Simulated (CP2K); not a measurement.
# SrCd (P4/mmm) in CP2K: notebook

The runs below take SrCd through single point, with PBE.

Everything below comes from runs of CP2K 2026.2. Logs are shortened: lines on timing, memory, paths and dates and some standing lists are left out, and cuts for length are marked.

## (1) The cell of the first run

The structure is tetragonal, space group P4/mmm (No. 123). Conventional cell: a = 4.003 Å, b = 4.003 Å, c = 4.043 Å, α = 90.00°, β = 90.00°, γ = 90.00°. Cd (site symmetry 4/mmm) has 8 Sr at 3.48 Å as nearest neighbours. Around Sr (site symmetry 4/mmm) lie 8 Cd at 3.48 Å.

## (2) Single point, PBE (strain = 0.01)

File srcd_scf.inp:

```
&GLOBAL
  PROJECT srcd_scf
  RUN_TYPE ENERGY_FORCE
  PRINT_LEVEL LOW
&END GLOBAL
&FORCE_EVAL
  METHOD QS
  STRESS_TENSOR ANALYTICAL
  &DFT
    BASIS_SET_FILE_NAME BASIS_MOLOPT_UZH
    POTENTIAL_FILE_NAME POTENTIAL_UZH
    &MGRID
      CUTOFF 600
      REL_CUTOFF 60
      NGRIDS 4
    &END MGRID
    &QS
      METHOD GPW
      EPS_DEFAULT 1.0E-10
    &END QS
    &KPOINTS
      SCHEME MONKHORST-PACK 7 7 7
      GAMMA_CENTERED T
      SYMMETRY T
      SYMMETRY_BACKEND SPGLIB
    &END KPOINTS
    &SCF
      SCF_GUESS ATOMIC
      EPS_SCF 1.0E-6
      MAX_SCF 100
      ADDED_MOS 10
      CHOLESKY OFF
      EPS_EIGVAL 1.0E-7
      &DIAGONALIZATION ON
        ALGORITHM STANDARD
      &END DIAGONALIZATION
      &MIXING ON
        METHOD BROYDEN_MIXING
        ALPHA 0.4
        BETA 1.5
        NBUFFER 8
      &END MIXING
      &SMEAR ON
        METHOD FERMI_DIRAC
        ELECTRONIC_TEMPERATURE 580.23
      &END SMEAR
    &END SCF
    &XC
      &XC_FUNCTIONAL PBE
      &END XC_FUNCTIONAL
    &END XC
    &PRINT
      &KPOINTS ON
      &END KPOINTS
      &MULLIKEN ON
      &END MULLIKEN
      &MO ON
        ENERGIES T
        OCCUPATION_NUMBERS T
        &EACH
          QS_SCF 0
        &END EACH
        ADD_LAST NUMERIC
      &END MO
    &END PRINT
  &END DFT
  &SUBSYS
    &CELL
      A 4.0030000000 0.0000000000 0.0000000000
      B 0.0000000000 4.0030000000 0.0000000000
      C 0.0000000000 0.0000000000 4.0430300000
      PERIODIC XYZ
    &END CELL
    &COORD
      SCALED
      Cd  0.0000000000 0.0000000000 0.0000000000
      Sr  0.5000000000 0.5000000000 0.5000000000
    &END COORD
    &KIND Cd
      BASIS_SET TZVP-MOLOPT-PBE-GTH-q12
      POTENTIAL GTH-PBE-q12
    &END KIND
    &KIND Sr
      BASIS_SET TZVP-MOLOPT-PBE-GTH-q10
      POTENTIAL GTH-PBE-q10
    &END KIND
    &PRINT
      &ATOMIC_COORDINATES ON
      &END ATOMIC_COORDINATES
      &CELL ON
      &END CELL
      &SYMMETRY ON
      &END SYMMETRY
    &END PRINT
  &END SUBSYS
  &PRINT
    &FORCES ON
    &END FORCES
    &STRESS_TENSOR ON
    &END STRESS_TENSOR
  &END PRINT
&END FORCE_EVAL
```

Potentials or basis: POTENTIAL_UZH Cd GTH-PBE-q12, Sr GTH-PBE-q10; TZVP-MOLOPT-PBE-GTH basis.

On the command line:

```console
$ OMP_NUM_THREADS=1 cp2k.psmp -i srcd_scf.inp -o srcd_scf.out
```

srcd_scf.out:

```text

 CP2K| version string:                                       CP2K version 2026.2
 CP2K| Input file name                                              srcd_scf.inp

 GLOBAL| Force Environment number                                              1
 GLOBAL| Basis set file name                                    BASIS_MOLOPT_UZH
 GLOBAL| Potential file name                                       POTENTIAL_UZH
 GLOBAL| MM Potential file name                                     MM_POTENTIAL
 GLOBAL| Coordinate file name                                      __STD_INPUT__
 GLOBAL| Method name                                                        CP2K
 GLOBAL| Project name                                                   srcd_scf
 GLOBAL| Run type                                                   ENERGY_FORCE
 GLOBAL| FFT library                                                       FFTW3
 GLOBAL| Diagonalization library                                       ScaLAPACK
 GLOBAL| Cholesky decomposition library                                ScaLAPACK
 GLOBAL| DGEMM library                                                      BLAS
 GLOBAL| Direct generalized diagonalization requested                          F
 GLOBAL| Matrix multiplication library                                 ScaLAPACK
 GLOBAL| Global print level                                                  LOW
 GLOBAL| Total number of message passing processes                             1
 GLOBAL| Number of threads for this process                                    1
 GLOBAL| CPU model name                                                  UNKNOWN

 CELL| Volume [angstrom^3]:                                            64.785549
 CELL| Vector a [angstrom]:       4.003     0.000     0.000   |a| =     4.003000
 CELL| Vector b [angstrom]:       0.000     4.003     0.000   |b| =     4.003000
 CELL| Vector c [angstrom]:       0.000     0.000     4.043   |c| =     4.043030
 CELL| Angle (b,c), alpha [degree]:                                    90.000000
 CELL| Angle (a,c), beta  [degree]:                                    90.000000
 CELL| Angle (a,b), gamma [degree]:                                    90.000000
 CELL| Numerically orthorhombic:                                             YES
 CELL| Periodicity                                                           XYZ

 CELL_REF| Volume [angstrom^3]:                                        64.785549
 CELL_REF| Vector a [angstrom     4.003     0.000     0.000   |a| =     4.003000
 CELL_REF| Vector b [angstrom     0.000     4.003     0.000   |b| =     4.003000
 CELL_REF| Vector c [angstrom     0.000     0.000     4.043   |c| =     4.043030
 CELL_REF| Angle (b,c), alpha [degree]:                                90.000000
 CELL_REF| Angle (a,c), beta  [degree]:                                90.000000
 CELL_REF| Angle (a,b), gamma [degree]:                                90.000000
 CELL_REF| Numerically orthorhombic:                                         YES
 CELL_REF| Periodicity                                                       XYZ

[... 9 lines left out ...]

  Total number of            - Atomic kinds:                                   2
                             - Atoms:                                          2
                             - Shell sets:                                     2
                             - Shells:                                        17
[... 117 lines left out ...]
     6 Broy./Diag. 0.40E+00    1.2     0.00469138       -76.7559494800 -1.14E-02
     7 Broy./Diag. 0.40E+00    1.2     0.00057682       -76.7543026263  1.65E-03
     8 Broy./Diag. 0.40E+00    1.2     0.00030705       -76.7519967962  2.31E-03
     9 Broy./Diag. 0.40E+00    1.3     0.00024869       -76.7525273723 -5.31E-04
    10 Broy./Diag. 0.40E+00    1.2     0.00008182       -76.7529099377 -3.83E-04
    11 Broy./Diag. 0.40E+00    1.2     0.00001803       -76.7529288163 -1.89E-05
    12 Broy./Diag. 0.40E+00    1.2     0.00000447       -76.7529479914 -1.92E-05
    13 Broy./Diag. 0.40E+00    1.2     0.00000136       -76.7529490391 -1.05E-06
    14 Broy./Diag. 0.40E+00    1.2     0.00000019       -76.7529515974 -2.56E-06

  *** SCF run converged in    14 steps ***

  Electronic density on regular grids:        -21.9999999999        0.0000000001
  Core density on regular grids:               21.9999999976       -0.0000000024
  Total charge density on r-space grids:       -0.0000000022
  Total charge density g-space grids:          -0.0000000022

  Overlap energy of the core charge distribution:               0.00000000000000
  Self energy of the core charge distribution:               -132.91620836918125
  Core Hamiltonian energy:                                     36.96428088677057
  Hartree energy:                                              30.16559075779890
  Exchange-correlation energy:                                -10.96617320185762
  Electronic entropic energy:                                  -0.00044167093539
  Fermi energy:                                                 0.21708862360581

  Total energy:                                               -76.75295159738327
  Total energy (extrapolated to T->0):                        -76.75273076191557

 MO| EIGENVALUES AND OCCUPATION NUMBERS FOR K POINT 1
 MO|
 MO|  Index      Eigenvalue [a.u.]        Eigenvalue [eV]             Occupation
 MO|      1              -1.096213             -29.829476               2.000000
 MO|      2              -0.440136             -11.976721               2.000000
 MO|      3              -0.440122             -11.976319               2.000000
 MO|      4              -0.439608             -11.962355               2.000000
 MO|      5              -0.100088              -2.723524               2.000000
 MO|      6              -0.099669              -2.712137               2.000000
[... 364 lines left out ...]
 MO|     20               0.563636              15.337318               0.000000
 MO|     21               0.651405              17.725638               0.000000
 MO| Sum:                                                              22.000001
 MO| E(Fermi):            0.217089 a.u.          5.907282 eV

 [... the levels of further k-points ...]

 !-----------------------------------------------------------------------------!
                     Mulliken Population Analysis

 #  Atom  Element  Kind  Atomic population                           Net charge
       1     Cd       1         11.860288                              0.139712
       2     Sr       2         10.139712                             -0.139712
 # Total charge                             22.000000                 -0.000000

 !-----------------------------------------------------------------------------!

 ENERGY| Total FORCE_EVAL ( QS ) energy [hartree]            -76.752952799161292

 FORCES| Atomic forces [hartree/bohr]
 FORCES|   Atom     x               y               z               |f|
 FORCES|      1  1.06819091E-10  1.06708571E-10  9.99158356E-11   1.81053063E-10
 FORCES|      2 -2.85147257E-10 -2.85038730E-10 -2.44226916E-10   4.71383944E-10
 FORCES| Sum    -1.78328166E-10 -1.78330159E-10 -1.44311080E-10
 FORCES| Total atomic force                                       2.90565429E-10

 STRESS| Analytical stress tensor [bar]
 STRESS|                        x                   y                   z
 STRESS|      x        1.48622271121E+04   1.21727269606E-04   1.10332576701E-04
 STRESS|      y        1.21727269606E-04   1.48622271122E+04   1.10324601676E-04
 STRESS|      z        1.10332576701E-04   1.10324601676E-04   1.27149940835E+04
 STRESS| 1/3 Trace                                             1.41464827692E+04
 STRESS| Determinant                                           2.80856157315E+12

 STRESS| Eigenvectors and eigenvalues of the analytical stress tensor [bar]
 STRESS|                        1                   2                   3
 STRESS| Eigenvalues   1.27149940835E+04   1.48622269904E+04   1.48622272339E+04
 STRESS|      x          -0.000000051384      0.707190102952      0.707023449602
 STRESS|      y          -0.000000051380     -0.707023449602      0.707190102952
 STRESS|      z           1.000000000000      0.000000000011      0.000000072665
```

Run time: 20 s. Hardware: 1 thread of Arm Neoverse V2, shared host; peak memory 0.33 GiB.

Results:

```
Free energy            : -2088.5541 eV
Pressure               : 1.4 GPa
Band gap on the k mesh : none (metal or under the smearing width)
Mulliken charges       : Cd +0.14; Sr -0.14 e
```

Stress tensor (GPa, compression positive):
```
1.49 0.00 0.00
0.00 1.49 0.00
0.00 0.00 1.27
```

Caveat: Mulliken charges move with the basis; the basis of atomic orbitals isn't converged, which shifts pressures, moduli and gaps.

(Continued in part 2 of 2.)
